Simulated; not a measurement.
**TiSi under changes of volume**

One of the cells (14.630 Å³/atom); the others are scaled copies at fixed shape and fractional positions:

```
Ti Si
1.0
     1.81618   -2.11762    0.00000
     1.81618    2.11762    0.00000
     0.00000    0.00000    3.80393
Ti Si
1 1
Direct
  0.50000 0.50000 0.00000
  0.00000 0.00000 0.50000
```

The cell comes from a database or a generator and needn't be the stable form of this composition.

* Program: an electronic-structure code
* Functional: HSE03
* Potentials or basis: built-in PAW
* Cutoff: 420 eV (not typed: the program's choice for these potentials)
* k mesh: 5 × 5 × 4
* Occupations: fermi-dirac, width 0.05 eV
* Spin: no spin polarisation

```tsv
volume (Å³/atom)	energy over the lowest point (meV/atom)	pressure (GPa)
13.752	15.80	7.7
14.045	5.00	4.3
14.337	0.00	1.3
14.630	0.17	-1.4
14.922	5.07	-3.9
15.215	14.38	-6.3
15.508	?	?
```

Problem. What does the run at 15.508 Å³/atom give?

Solution. Energy over the lowest point 27.74 meV/atom; pressure -8.4 GPa.

Worked out: A Birch-Murnaghan fit of order 3 (a polynomial in V^(-2/3)) to the other rows has its minimum at 14.47 Å³/atom with B0 = V·E''(V) = 135 GPa and B' = 3.6 at fixed shape and positions, which overstates the stiffness. It gives 27.64 meV/atom at 15.508 Å³/atom, against the run's 27.74, and -dE/dV = -8.3 GPa, against -8.4.

Energies are extrapolated to zero smearing.

Caveats: all runs use coarse meshes; the PAW data sets come from PBE, with cores solved anew for the run's functional, which leaves a small shift of forces and pressure; the thresholds are loose for stress.

Run times: 7 timed runs behind this (HSE03 single point; inputs of 2 atoms) needed 12 to 13 s of wall time each (median 13 s), on 2 threads of Intel Xeon at 2.7 GHz. Launch command: `dft run input.yaml --threads 2 --pin off --max-ram 5632MiB --backend cpu --events-out ev --progress --plain --runs-dir out`. The hosts were shared, and the program was a development build.
